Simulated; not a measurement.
## CuCl: changes ranked by their effect on the pressure

```
CELL_PARAMETERS angstrom
0.00000 2.55590 2.55590
2.55590 0.00000 2.55590
2.55590 2.55590 0.00000
ATOMIC_POSITIONS crystal
Cu 0.00000 0.00000 0.00000
Cl 0.50000 0.50000 0.50000
```

Atoms are numbered in the order listed.

The cell is the one relaxed in the Materials Project (mp-571386), not relaxed further here; entries there can be hypothetical.

These are results of an electronic-structure code, DFT, r2SCAN, all-electron LAPW, scalar-relativistic, not measurements.

Sampling and basis: a Γ-centred 9×9×9 k mesh, Fermi–Dirac smearing of 0.02 eV, basis error target 0.5 meV/atom, no spin polarisation.

In this reference run the pressure is -1.2 GPa (positive in compression). Each change below is made alone, on the same k mesh, with fractional coordinates held unless an atom is moved; x, y and z are the Cartesian axes.

(1) One change shifts the pressure by +2.1 GPa. Which?
A. no relativity
B. volume scaled by 1.03
C. functional pbe
D. functional pbesol
E. functional lda

Results:

(1) C. The others give: volume scaled by 1.03, -1.7 GPa; no relativity, +1.1 GPa; functional pbesol, -2.9 GPa; functional lda, -6.2 GPa.

Timing: 6 timed runs behind this (inputs of 2 atoms) took 5 to 9 s of wall time each (median 7.4 s), on one thread of Intel Xeon 6975P-C (Granite Rapids), where recorded. Some hosts were shared, so the times are rough. The program was a development build.
